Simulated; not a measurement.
# SiC (Moissanite 3C) (F-43m): further runs

One crystal, SiC (Moissanite 3C), is run at these levels: PBE+D4, PBE, PBEsol, RPBE; tasks: relaxation of cell and atoms, single point.

Everything below comes from runs of the program. Logs are shortened: lines on timing, memory, paths and dates and some standing lists are left out, and cuts for length are marked.

**Experimental background.**

“Insight into the structural, elastic and electronic properties of a new orthorhombic 6O-SiC polytype”, 2020, pmc:7200658 quotes, for a bulk crystal of SiC: band gap 2.4 eV (indirect).

The results are compared with them further down.

## 1. The structure

Symmetry: F-43m, No. 216, cubic system. Conventional cell: a = 4.358 Å, b = 4.358 Å, c = 4.358 Å, α = 90.00°, β = 90.00°, γ = 90.00°. Si (site symmetry -43m) is surrounded by 4 C at 1.89 Å. C (site symmetry -43m) is surrounded by 4 Si at 1.89 Å.

## 2. Relaxation of cell and atoms, PBE+D4

File input.yaml:

```yaml
crystal:
  lattice:
    - [0.0, 2.179, 2.179]
    - [2.179, 0.0, 2.179]
    - [2.179, 2.179, 0.0]
  atoms:
    - { symbol: Si, position: [0.0, 0.0, 0.0] }
    - { symbol: C, position: [0.75, 0.75, 0.75] }
kpoints:
  mp_grid: { grid: [10, 10, 10] }
scf:
  occupations: { method: fermi_dirac, width: 0.05 }
hamiltonian:
  xc: pbe
  dispersion: d4
  pseudopotentials: { kind: all_electron, lapw: { basis_error: 0.001 } }
output:
  forces: true
  stress: true
relax:
  f_tol: 0.01
  max_steps: 60
  cell: {}
```

Potentials or basis: all-electron LAPW, scalar-relativistic.

Command:

```console
$ dft run input.yaml --threads 1 --pin off --max-ram 3072MiB --backend cpu --events-out ev --progress --plain --runs-dir out
```

The program printed:

```text
Warning: RAYON_NUM_THREADS=1 ignored (pool sized by the plan → 1); use --threads N
The last accepted step is kept in <dir> (removed where the run ends without a failure and the disk answers)
LAPW: plane waves up to 9.894 Å⁻¹, error target 1.0e-3 eV per atom; small_component_spin mean_spin; C in spheres of 0.854 Å, 6 of its electrons in bands, Dirac shells []; Si in spheres of 0.977 Å, 12 of its electrons in bands, Dirac shells [] (how accurate: hamiltonian.pseudopotentials.lapw.basis_error, Limitations)
Engine: dft, x86_64-unknown-linux-gnu
Pseudopotentials: kind: all_electron
Pseudopotential: Si, LAPW, valence charge 12, lapw/all_electron/scalar/gaussian/Si, Koelling and Harmon's equation, gaussian nucleus
Pseudopotential: C, LAPW, valence charge 6, lapw/all_electron/scalar/gaussian/C, Koelling and Harmon's equation, gaussian nucleus
Functional definition: PBE
  parameter kappa = 0.804
  parameter beta = 0.06672455060314922
  exchange = pbe_x(kappa = kappa, mu = beta*pi^2/3)
  correlation = pbe_c(beta = beta)
Crystal: 2 atoms, lattice volume = 20.692 Å³
Basis set: ecut = 372.9544225683335 eV, 331 PW (Γ), exchange–correlation at level 2
Bands: 13, of which v1, the nominal top of the filled ones, is band 9 counted from 1 (8 counted from 0)
Symmetry: 24 space group operations
Space group: F-43m (ITA 216), of the structure as read, at distance tolerance 2.7e-5 Å
k-points: 47 of 1000 (time reversal used)
Non-local potential: Si, projectors of the file, none
Non-local potential: C, projectors of the file, none
Initial density: superposition of atomic densities (chi_scale 0.1, normalization cell, long waves kept (reshape's long-wave potential 0.00 eV rms))
Initial wavefunctions: plane waves of lowest kinetic energy (no species holds an atomic orbital)
Functional: x = pbe(κ = 0.804, μ = 0.2195149727645171), c = pbe(β = 0.06672455060314922)
iter 1 solved again at ethr=2.79e-2 eV; its pass at ethr=1.00e-1 eV (dr2=5.02e0 eV) is discarded
SCF iter   1: F=—  HF=-8932.033900 eV  |F-HF|=—  |Δ(HF+E_count)|=         —  Δρ=1.42e-1  dr2=5.02e0  ethr=2.79e-2  ⟨swp⟩=2.0  Hψ=4253  notcnv=0
preconditioner: auto → none  [insulator: Δε(μ)=3.486 eV  Ē_g=14.817 eV  σ=0.050 eV  W_gap=1.00  n_scr=8 (ndim 8)  ℏωp=23.1 eV  f_vac=0.000  D(μ)=0.00/eV (n_scr^D=0)  ε∞_Penn≈3.4]
iter 2 solved again at ethr=1.14e-3 eV; its pass at ethr=2.79e-2 eV (dr2=2.05e-1 eV) is discarded
SCF iter   2: F=—  HF=-8930.293737 eV  |F-HF|=—  |Δ(HF+E_count)|=    1.74e0  Δρ=3.93e-2  dr2=2.05e-1  ethr=1.14e-3  ⟨swp⟩=2.0  Hψ=3251  notcnv=0
SCF iter   3: F=—  HF=-8930.195360 eV  |F-HF|=—  |Δ(HF+E_count)|=         —  Δρ=1.72e-2  dr2=3.61e-2  ethr=1.14e-3  ⟨swp⟩=3.0  Hψ=1859  notcnv=0
the basis was enlarged: its passes take 196.0 KiB over the memory plan, 1 of 1 planned eigensolver slots
SCF iter   4: F=—  HF=-8930.193189 eV  |F-HF|=—  |Δ(HF+E_count)|=   2.17e-3  Δρ=1.06e-3  dr2=1.82e-4  ethr=2.01e-4  ⟨swp⟩=2.0  Hψ=1645  notcnv=0
SCF iter   5: F=—  HF=-8930.193221 eV  |F-HF|=—  |Δ(HF+E_count)|=   3.12e-5  Δρ=1.93e-4  dr2=3.55e-6  ethr=1.01e-6  ⟨swp⟩=3.0  Hψ=1618  notcnv=0
SCF iter   6: F=—  HF=-8930.193226 eV  |F-HF|=—  |Δ(HF+E_count)|=   5.97e-6  Δρ=5.03e-5  dr2=3.38e-7  ethr=1.97e-8  ⟨swp⟩=3.0  Hψ=1645  notcnv=0
SCF iter   7: F=-8930.193226 eV  HF=-8930.193226 eV  |F-HF|=2.27e-10  |Δ(HF+E_count)|=   7.21e-8  Δρ=3.12e-6  dr2=8.70e-10  ethr=1.88e-9  ⟨swp⟩=3.0  Hψ=1596  notcnv=0
[... 19 lines left out ...]
iter 2 solved again at ethr=3.34e-9 eV; its pass at ethr=3.58e-8 eV (dr2=6.02e-7 eV) is discarded
SCF iter   2: F=—  HF=-8930.193487 eV  |F-HF|=—  |Δ(HF+E_count)|=   3.60e-6  Δρ=5.37e-5  dr2=6.04e-7  ethr=3.34e-9  ⟨swp⟩=2.0  Hψ=2852  notcnv=0
SCF iter   3: F=-8930.193487 eV  HF=-8930.193487 eV  |F-HF|=3.09e-8  |Δ(HF+E_count)|=   1.02e-7  Δρ=2.33e-5  dr2=9.91e-8  ethr=3.34e-9  ⟨swp⟩=2.4  Hψ=1482  notcnv=0
SCF 3 converged in 3 iterations: F = -8930.193487 eV  dr2 = 9.91e-8
relax step   3: F+E_penalty+E_count = -8930.19348740 eV  Δ(F+E_penalty+E_count) = -6.052e-5 eV  max|allowed force component| = 6.014e-17 eV/Å  Δτ_max = 0.0000 Å  P = +0.005 GPa  Ω = 20.602 Å³  (3 SCF iters, accepted)
iter 1 solved again at ethr=5.51e-10 eV; its pass at ethr=1.00e-1 eV (dr2=9.91e-8 eV) is discarded
SCF iter   1: F=—  HF=-8930.193487 eV  |F-HF|=—  |Δ(HF+E_count)|=         —  Δρ=2.34e-5  dr2=9.91e-8  ethr=5.51e-10  ⟨swp⟩=3.5  Hψ=2912  notcnv=0
preconditioner: auto → none  [insulator: Δε(μ)=1.355 eV  Ē_g=14.086 eV  σ=0.050 eV  W_gap=1.00  n_scr=8 (ndim 8)  ℏωp=23.1 eV  f_vac=0.000  D(μ)=0.00/eV (n_scr^D=0)  ε∞_Penn≈3.7]
SCF iter   2: F=-8930.193487 eV  HF=-8930.193487 eV  |F-HF|=1.33e-8  |Δ(HF+E_count)|=   2.00e-8  Δρ=1.20e-5  dr2=2.15e-8  ethr=5.50e-10  ⟨swp⟩=2.0  Hψ=1457  notcnv=0
SCF 4 converged in 2 iterations: F = -8930.193487 eV  dr2 = 2.15e-8
relax step   4: F+E_penalty+E_count = -8930.19348743 eV  Δ(F+E_penalty+E_count) = -2.787e-8 eV  max|allowed force component| = 6.939e-17 eV/Å  Δτ_max = 0.0000 Å  P = +0.007 GPa  Ω = 20.602 Å³  stress off target by 7.05e-3 GPa  SCF on the basis re-selected at this cell (its energy is not comparable with the rows above)  (2 SCF iters)
basis re-selected at this cell: Δ(F+E_penalty+E_count) = -2.787e-8 eV, ΔP = +0.002 GPa vs the last step (what re-selecting the basis moved, after the strain that the cell walked since its last selection, with what the two solves' SCF thresholds leave and, on support functions, any second-order correction that the steps lacked; it is no measure of the basis error at this ecutwfc). This SCF's stress stands 7.05e-3 GPa from its target on what of the cell is left free (relax.cell.stress_tol is 5.00e-2 GPa) and its largest allowed force component is 6.94e-17 eV/Å (relax.f_tol is 1.00e-2 eV/Å): within both
SCF converged after 2 iterations
Free energy (F): -8930.193487 eV
Harris-Foulkes:  -8930.193487 eV  (|F-HF|=1.33e-8)
Internal energy: -8930.193487 eV  (E = F + TS)
E sigma→0 (E₀):  -8930.193487 eV
Entropy (-TS):   -0.000000 eV (-0.000 meV/atom)
Fermi energy:    11.515778 eV
--- Per-component energies (eV) ---
  E_band       = -1180.938038
  E_kinetic    = 8949.214530
  E_xc         = -717.634554
  E_electrostatic = -17161.112440  (all electrons and nuclei)
  E_disp       = -0.661022  (pairwise vdW)
  E_smearing   = -0.000000  (= −TS)
  E_closure    = 0.000000  (closes the sum)
  E_atoms      = -8914.489707  (free atoms, spherical and without spin; not in F)
  Σ components = -8930.193487   (vs F -8930.193487, Δ=0.00e0)
  Basis errors (estimates in eV, not in F): energy 5.4e-4 per atom: plane waves 4.9e-4 (3.1e-4 summed), levels above the bands 1.6e-60, relativity 2.2e-8, radial functions 5.2e-5, core shells 2.8e-13; eigenvalues (radial functions only) 2.5e-6; not estimated: angular momenta, meshes, grids; target (lapw.basis_error) 1.0e-3; muffin-tin radii C 0.853 Å, Si 0.975 Å
--- Forces (eV/Å), atoms counted from 1 ---
  atom   1  Si    -0.00000000     0.00000000    -0.00000000
  atom   2  C      0.00000000    -0.00000000     0.00000000
  max |Σ_I F_I| component: 1.85e-17 eV/Å
--- Stress (GPa, compression-positive) ---
        0.007053      -0.000000       0.000000
       -0.000000       0.007053      -0.000000
        0.000000      -0.000000       0.007053
  P = ⅓ Tr σ = 0.0071 GPa (0.071 kbar)
--- Relaxed structure (3 steps of the walk, 3 accepted, 1 SCFs on fresh bases) ---
  F+E_penalty+E_count = -8930.19348743 eV   max|allowed force component| = 6.939e-17 eV/Å   (the final SCF, on the basis selected at the relaxed cell)
  cell:  # Å, volume = 20.6023 Å³
    - [-1.2356277179771807e-33, 2.1758489091548383, 2.1758489091548383]
    - [2.1758489091548383, -1.2268700472956416e-33, 2.1758489091548383]
    - [2.1758489091548383, 2.1758489091548383, 8.757670681539295e-36]
  atoms:
    - { symbol: Si, position: [-6.444809168344927e-35, 3.498610691387246e-35, 3.1303358817675355e-35] }
    - { symbol: C, position: [0.7499999999999999, 0.7499999999999999, 0.7499999999999999] }
```

Run time: 36 s. Hardware: 1 thread of Intel Xeon at 2.50GHz (Skylake/Cascade Lake), shared host; peak memory 0.29 GiB.

Results:

```yaml
Free_energy: -8930.1935 eV
Relaxed_volume: 10.30 Å³/atom
Relaxed_cell: a = 3.077 Å, b = 3.077 Å, c = 3.077 Å, α = 60.00°, β = 60.00°, γ = 60.00°
Space_group_after_relaxing_to_0.05_Å: F-43m (No. 216)
Energy_gained_by_relaxing: 0.1 meV/atom
Ionic_steps: 4
Pressure_after_relaxing: 0.0 GPa
Band_gap_on_the_k_mesh: 1.35 eV
```

Step by step:
| step | energy change (eV) | largest force (eV/Å) | volume (Å³) |
| --- | --- | --- | --- |
| 1 | 0.0000 | 0.0000 | 20.69 |
| 2 | -0.0002 | 0.0000 | 20.65 |
| 3 | -0.0003 | 0.0000 | 20.60 |
| 4 | -0.0003 | 0.0000 | 20.60 |

Final structure:
```
Si C
1.0
     0.00000    2.17585    2.17585
     2.17585    0.00000    2.17585
     2.17585    2.17585    0.00000
Si C
1 1
Direct
  0.00000 0.00000 0.00000
  0.75000 0.75000 0.75000
```

A k mesh can miss the band edges.

## 3. Single point, PBE

input.yaml: that of step 2 with these lines changed.

```diff
@@ -11,6 +11,5 @@
 scf:
-  occupations: { method: fermi_dirac, width: 0.05 }
+  occupations: { method: gaussian, width: 0.021 }
 hamiltonian:
   xc: pbe
-  dispersion: d4
   pseudopotentials: { kind: all_electron, lapw: { basis_error: 0.001 } }
@@ -19,5 +18,2 @@
   stress: true
-relax:
-  f_tol: 0.01
-  max_steps: 60
-  cell: {}
+  eigenvalues: true
```

Potentials or basis: all-electron LAPW, scalar-relativistic.

Command:

```console
$ dft run input.yaml --threads 1 --pin off --max-ram 3072MiB --backend cpu --events-out ev --progress --plain --runs-dir out
```

Wall time 11 s (1 thread of Intel Xeon at 2.50GHz (Skylake/Cascade Lake), shared host); peak memory 0.27 GiB.

It converged, with:

* Free energy: -8929.5346 eV
* Pressure: 3.3 GPa
* Band gap on the k mesh: 1.36 eV, indirect (least direct gap 4.55 eV)

Levels at points of the mesh, in eV from the valence-band top:
| k point | band 7 | band 8 | band 9 | band 10 | band 11 | band 12 |
| --- | --- | --- | --- | --- | --- | --- |
| (0.00, 0.00, 0.00) | 0.00 | 0.00 | 0.00 | 6.22 | 7.30 | 7.30 |
| (0.00, 0.00, -0.50) | -8.54 | -1.05 | -1.05 | 5.43 | 7.22 | 7.22 |
| (0.00, -0.50, -0.50) | -7.80 | -3.19 | -3.19 | 1.36 | 4.32 | 14.02 |

## 4. Single point, PBEsol

input.yaml: that of step 3 with these lines changed.

```diff
@@ -11,5 +11,5 @@
 scf:
-  occupations: { method: gaussian, width: 0.021 }
+  occupations: { method: gaussian, width: 0.1 }
 hamiltonian:
-  xc: pbe
+  xc: pbesol
   pseudopotentials: { kind: all_electron, lapw: { basis_error: 0.001 } }
```

Potentials or basis: all-electron LAPW, scalar-relativistic.

Command:

```console
$ dft run input.yaml --threads 1 --pin off --max-ram 3072MiB --backend cpu --events-out ev --progress --plain --runs-dir out
```

The program printed:

```text
Warning: RAYON_NUM_THREADS=1 ignored (pool sized by the plan → 1); use --threads N
LAPW: plane waves up to 9.568 Å⁻¹, error target 1.0e-3 eV per atom; small_component_spin mean_spin; C in spheres of 0.885 Å, 6 of its electrons in bands, Dirac shells []; Si in spheres of 1.002 Å, 12 of its electrons in bands, Dirac shells [] (how accurate: hamiltonian.pseudopotentials.lapw.basis_error, Limitations)
[... 4 set-up lines as earlier in the session ...]
Functional definition: PBEsol
  exchange = pbesol_x
  correlation = pbesol_c
Crystal: 2 atoms, lattice volume = 20.692 Å³
Basis set: ecut = 348.78485283027425 eV, 331 PW (Γ), exchange–correlation at level 2
Bands: 13, of which v1, the nominal top of the filled ones, is band 9 counted from 1 (8 counted from 0)
[... 34 lines left out ...]
  Σ components = -8911.104306   (vs F -8911.104306, Δ=0.00e0)
  Basis errors (estimates in eV, not in F): energy 5.3e-4 per atom: plane waves 4.9e-4 (3.1e-4 summed), levels above the bands 0.0e0, relativity 1.5e-8, radial functions 4.2e-5, core shells 1.2e-12; eigenvalues (radial functions only) 4.1e-6; not estimated: angular momenta, meshes, grids; target (lapw.basis_error) 1.0e-3; muffin-tin radii C 0.885 Å, Si 1.002 Å
--- Forces (eV/Å), atoms counted from 1 ---
  atom   1  Si    -0.00000000    -0.00000000     0.00000000
  atom   2  C      0.00000000     0.00000000     0.00000000
  max |Σ_I F_I| component: 1.85e-17 eV/Å
--- Stress (GPa, compression-positive) ---
       -0.231505      -0.000000      -0.000000
       -0.000000      -0.231505       0.000000
       -0.000000       0.000000      -0.231505
  P = ⅓ Tr σ = -0.2315 GPa (-2.315 kbar)
--- Band table (eV; the first three rows and the last of 47) ---
  k-point 0: bands = ["-251.5438", "-122.0255", "-78.3061", "-78.3061", "-78.3061", "-4.7226", "10.6994", "10.6994", "10.6994", "16.8788", "17.9384", "17.9384", "17.9384"]
  k-point 1: bands = ["-251.5438", "-122.0254", "-78.3062", "-78.3061", "-78.3061", "-4.5265", "9.6842", "10.5644", "10.5644", "17.1316", "18.1828", "18.1828", "18.2170"]
  k-point 2: bands = ["-251.5438", "-122.0254", "-78.3066", "-78.3061", "-78.3061", "-3.9465", "7.5540", "10.2552", "10.2552", "16.8338", "18.5409", "18.5409", "19.4112"]
  k-point 46: bands = ["-251.5438", "-122.0253", "-78.3073", "-78.3070", "-78.3067", "0.5582", "3.5393", "5.8484", "6.0698", "15.2961", "18.6601", "20.6545", "21.8048"]
```

Run time: 13 s. Hardware: 1 thread of Intel Xeon at 2.50GHz (Skylake/Cascade Lake), shared host; peak memory 0.27 GiB.

Results:

| Quantity | Value |
| --- | --- |
| Free energy | -8911.1043 eV |
| Pressure | -0.2 GPa |
| Band gap on the k mesh | 1.24 eV, indirect (least direct gap 4.45 eV) |

Levels at points of the mesh, in eV from the valence-band top:
```
             k point  band 6  band 7  band 8  band 9  band 10  band 11  band 12  band 13
  (0.00, 0.00, 0.00)  -15.42    0.00    0.00    0.00     6.18     7.24     7.24     7.24
 (0.00, 0.00, -0.50)  -11.82   -8.60   -1.06   -1.06     5.37     7.14     7.14     9.92
(0.00, -0.50, -0.50)  -10.36   -7.84   -3.21   -3.21     1.24     4.20    13.94    13.94
```

## 5. Single point, PBE

input.yaml: that of step 4 with these lines changed.

```diff
@@ -11,5 +11,5 @@
 scf:
-  occupations: { method: gaussian, width: 0.1 }
+  occupations: { method: gaussian, width: 0.016 }
 hamiltonian:
-  xc: pbesol
+  xc: pbe
   pseudopotentials: { kind: all_electron, lapw: { basis_error: 0.001 } }
```

Command:

```console
$ dft run input.yaml --threads 1 --pin off --max-ram 3072MiB --backend cpu --events-out ev --progress --plain --runs-dir out
```

Run time: 14 s. Hardware: 1 thread of Intel Xeon at 2.50GHz (Skylake/Cascade Lake), shared host; peak memory 0.27 GiB.

It converged, with:

| Property | Result |
| --- | --- |
| Free energy | -8929.5346 eV |
| Pressure | 3.3 GPa |
| Band gap on the k mesh | 1.36 eV, indirect (least direct gap 4.55 eV) |

Levels at points of the mesh, in eV from the valence-band top:
| k point | band 6 | band 7 | band 8 | band 9 | band 10 | band 11 | band 12 | band 13 |
| --- | --- | --- | --- | --- | --- | --- | --- | --- |
| (0.00, 0.00, 0.00) | -15.40 | 0.00 | 0.00 | 0.00 | 6.22 | 7.30 | 7.30 | 7.30 |
| (0.00, 0.00, -0.50) | -11.84 | -8.54 | -1.05 | -1.05 | 5.43 | 7.22 | 7.22 | 10.05 |
| (0.00, -0.50, -0.50) | -10.39 | -7.80 | -3.19 | -3.19 | 1.36 | 4.32 | 14.02 | 14.02 |

## 6. Relaxation of cell and atoms, RPBE

input.yaml: that of step 5 with these lines changed.

```diff
@@ -11,5 +11,5 @@
 scf:
-  occupations: { method: gaussian, width: 0.016 }
+  occupations: { method: fermi_dirac, width: 0.05 }
 hamiltonian:
-  xc: pbe
+  xc: rpbe
   pseudopotentials: { kind: all_electron, lapw: { basis_error: 0.001 } }
@@ -18,2 +18,5 @@
   stress: true
-  eigenvalues: true
+relax:
+  f_tol: 0.01
+  max_steps: 60
+  cell: {}
```

Potentials or basis: all-electron LAPW, scalar-relativistic.

Command:

```console
$ dft run input.yaml --threads 1 --pin off --max-ram 3072MiB --backend cpu --events-out ev --progress --plain --runs-dir out
```

Wall time 33 s (1 thread of Intel Xeon at 2.50GHz (Skylake/Cascade Lake), shared host); peak memory 0.29 GiB.

The run converged. Its results:

* Free energy: -8933.8658 eV
* Relaxed volume: 10.66 Å³/atom
* Relaxed cell: a = 3.113 Å, b = 3.113 Å, c = 3.113 Å, α = 60.00°, β = 60.00°, γ = 60.00°
* Space group after relaxing (to 0.05 Å): F-43m (No. 216)
* Energy gained by relaxing: 6.3 meV/atom
* Ionic steps: 5
* Pressure after relaxing: 0.0 GPa
* Band gap on the k mesh: 1.40 eV

Step by step:
```tsv
step	energy change (eV)	largest force (eV/Å)	volume (Å³)
1	0.0000	0.0000	20.69
2	-0.0097	0.0000	21.02
3	-0.0125	0.0000	21.31
4	-0.0126	0.0000	21.32
5	-0.0126	0.0000	21.32
```

Final structure:
```
Si C
1.0
     0.00000    2.20092    2.20092
     2.20092    0.00000    2.20092
     2.20092    2.20092    0.00000
Si C
1 1
Direct
  0.00000 0.00000 0.00000
  0.75000 0.75000 0.75000
```

A k mesh can miss the band edges. Expect the measured gap to be larger: semilocal functionals such as RPBE lack the derivative discontinuity.

## 7. Overview

```csv
task,level,cell,cutoff (eV),smearing,gap on the mesh (eV),pressure (GPa),relaxed volume (Å³/atom)
relaxation of cell and atoms,PBE+D4,relaxed,-,fermi-dirac 0.05 eV,1.35,0.0,10.30
single point,PBE,as given,349,gaussian 0.021 eV,1.36,3.3,-
single point,PBEsol,as given,349,gaussian 0.1 eV,1.24,-0.2,-
single point,PBE,as given,349,gaussian 0.016 eV,1.36,3.3,-
relaxation of cell and atoms,RPBE,relaxed,-,fermi-dirac 0.05 eV,1.40,0.0,10.66
```

Alike in all rows: potentials or basis all-electron LAPW, scalar-relativistic; no spin polarisation; k mesh 10 × 10 × 10; basis error allowed 0.001 eV/atom.

On the cell as given the gap runs from 1.24 eV (PBEsol) to 1.36 eV (PBE). The pressure there spans -0.2 GPa (PBEsol) to 3.3 GPa (PBE); a positive pressure means that this level wants a larger cell, a negative one a smaller.

Compare energies only between runs with the same functional and basis.

## 8. Comparison with measurements

Step 3. Against the measured gap of SiC, 2.4 eV (indirect; quoted in “Insight into the structural, elastic and electronic properties of a new orthorhombic 6O-SiC polytype”, 2020, pmc:7200658), the calculated 1.36 eV is off by -1.04 eV. The value is that of PBE on a finite k mesh, which can miss the band edges, without temperature or zero-point motion. Semilocal functionals fall short of measured gaps as a rule.

Step 4. A measured gap of SiC is 2.4 eV (indirect; quoted in “Insight into the structural, elastic and electronic properties of a new orthorhombic 6O-SiC polytype”, 2020, pmc:7200658); the calculated 1.24 eV misses it by -1.16 eV. The value is that of PBEsol on a finite k mesh, which can miss the band edges, without temperature or zero-point motion. Semilocal functionals fall short of measured gaps as a rule.

Step 5. Measured gap of SiC: 2.4 eV (indirect; quoted in “Insight into the structural, elastic and electronic properties of a new orthorhombic 6O-SiC polytype”, 2020, pmc:7200658). This calculation gives 1.36 eV (-1.04 eV). The value is that of PBE on a finite k mesh, which can miss the band edges, without temperature or zero-point motion. Semilocal functionals fall short of measured gaps as a rule.
